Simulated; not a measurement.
## LiNbO3: energy along a strain

LiNbO3, R3c, a = 5.190 Å, c = 14.017 Å. The program: PBE, PAW, 420 eV, Γ-centred 6×6×6 mesh on 10 atoms, Gaussian smearing 0.05 eV; no spin polarisation. Cell vectors (Å): 2.595 1.498 4.672; -2.595 1.498 4.672; 0.000 -2.996 4.672. The cell is strained by x per cent times the pattern (0 1 0 0 0 0) in the order xx yy zz yz xz xy (engineering shears), with fractional coordinates held. y is the free energy over the start, V0 = 10.898 Å³/atom. Points with a strain past 8.5 % were computed too (5) and aren't used here.

| x (%) | y (meV/atom) |
| --- | --- |
| -7.50 | 80.78 |
| -3.75 | ? |
| 0.00 | 0.00 |
| 3.75 | 16.22 |
| 7.50 | 60.59 |

Fit y = c2 x² + c3 x³ to the other rows, get the stiffness along the pattern, and predict the missing energy.

Least squares on the rows shown. y = 1.2562 x² − 0.023956 x³. The clamped-ion stiffness p·C·p = 2 × 12.56 eV × 160.2 / 10.898 Å³ = 369 GPa, which is C22 in these axes. At x = -3.75 the fit asked for gives 18.93 meV/atom. The run gave 18.82 meV/atom, so the fit is 0.11 meV/atom too high, within twice the rms miss on the fitted rows (0.11 meV/atom).

Cost: 10 runs of about 9.3 core-minutes in all, on Intel Xeon Processor @ 2.50GHz (Skylake/Cascade Lake) (shared hosts).